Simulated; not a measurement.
# BaSn2 under changes of volume

One of the cells (34.647 Å³/atom); the others are scaled copies at fixed shape and fractional positions:

```xyz
3
Lattice="4.6520 0.0000 0.0000 -2.3260 4.0288 0.0000 0.0000 0.0000 5.5460" Properties=species:S:1:pos:R:3 pbc="T T T"
Ba    0.0000    0.0000    2.7730
Sn    0.0000    2.6858    0.5716
Sn    2.3260    1.3429    4.9744
```

| Property | Result |
| --- | --- |
| Program | unnamed code |
| Functional | PBE |
| Potentials or basis | built-in PAW |
| Cutoff | 420 eV (not typed: the program's choice for these potentials) |
| k mesh | 7 × 7 × 5 |
| Occupations | fermi-dirac, width 0.05 eV |
| Spin | no spin polarisation |

```csv
volume (Å³/atom),energy over the lowest point (meV/atom),pressure (GPa),gap on the mesh (eV),largest force (eV/Å)
32.568,56.90,5.1,0.19,0.192
33.261,37.32,4.0,0.20,0.166
33.954,?,?,?,?
34.647,11.52,2.0,0.24,0.116
35.340,4.43,1.2,0.26,0.093
36.033,0.70,0.5,0.27,0.070
36.726,0.00,-0.2,0.29,0.048
```

**Question.** What does the run at 33.954 Å³/atom give?

**Answer.** Energy over the lowest point 22.35 meV/atom; pressure 3.0 GPa; gap on the mesh 0.22 eV; largest force 0.141 eV/Å.

Worked out: A Birch-Murnaghan fit of order 3 (a polynomial in V^(-2/3)) to the other rows has its minimum at 36.55 Å³/atom with B0 = V·E''(V) = 34 GPa and B' = 4.5 at fixed shape and positions, which overstates the stiffness. It gives 22.35 meV/atom at 33.954 Å³/atom, against the run's 22.35, and -dE/dV = 3.0 GPa, against 3.0. A straight line through the other rows of the gap, of slope 0.852 eV per unit of ln V, gives 0.22 eV, against the run's 0.22.

Energies are extrapolated to zero smearing.

Caveats: odd divisions of the mesh miss points on the zone boundary, where band edges often lie, so the gap on the mesh can be too wide; spin-orbit coupling is left out, which moves the levels of the heavy elements.

A mesh can miss the band edges.

Time and hardware: 7 timed runs behind this (PBE single point; inputs of 3 atoms) took 4 to 5.6 s of wall time each (median 4.3 s), on 2 threads of Arm Neoverse N1. Launch command: `dft run input.yaml --threads 2 --pin off --max-ram 5120MiB --backend cpu --events-out ev --progress --plain --runs-dir out`. The hosts were shared, and the program was a development build.
